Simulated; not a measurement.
# Which way does RbBr + CsCl ⇌ RbCl + CsBr run?

Plane-wave DFT with scalar-relativistic PAW potentials, cutoff 420 eV, Γ-centred meshes chosen by cell and gap, Gaussian smearing with energies taken to zero width. Every cell was relaxed (cell and atoms) in a run of its own, within the symmetry of its start. Functional: PBEsol.

Total energies hold large constants for each element; a whole number of eV per atom of each element is taken off below, which cancels in a balanced reaction.

| compound | lowest structure computed | structures tried | V (Å³/atom) | gap on mesh (eV) | E (eV per formula unit, common shift removed) |
| --- | --- | --- | --- | --- | --- |
| RbBr | Fm-3m | 2 | 40.18 | 4.22 | -3.9501 |
| CsCl | Fm-3m | 2 | 41.03 | 4.89 | -3.5473 |
| RbCl | Fm-3m | 2 | 34.97 | 4.90 | -3.6822 |
| CsBr | Fm-3m | 2 | 46.41 | 4.34 | -3.8404 |

Task: Work out the reaction energy at 0 K.

Result: ΔE = E(RbCl) + E(CsBr) − E(RbBr) − E(CsCl) = -0.025 eV, or -2.4 kJ per mole of reaction (-6.3 meV/atom). The right side is lower: Rb takes Cl and Cs takes Br. The smaller cation ends with the smaller anion, the pairing that gives the greater sum of ionic lattice energies, which go as 1/(r₊ + r₋). The margin is under 15 meV/atom, within the error of the functional, so another functional could turn the sign. All four are computed as solids; where they are solids at ordinary conditions entropy changes little. A lower structure that wasn't tried would shift the value, and mixed crystals may lie lower than either side. This functional puts CsCl lowest in Fm-3m, which isn't its usual phase at room temperature. This functional puts CsBr lowest in Fm-3m, which isn't its usual phase at room temperature.

Spin-orbit coupling is left out, which matters for the bands of heavy elements.

Time and hardware: 4 timed runs behind this (PBEsol cell relaxation; inputs of 2 to 6 atoms) took 1.6 to 9.2 s of wall time each, on 1 to 4 threads of Intel Xeon 6975P-C (Granite Rapids) or Intel Xeon Platinum 8259CL (Skylake/Cascade Lake), where recorded. Some hosts were shared, so the times are rough. The program was a development build.
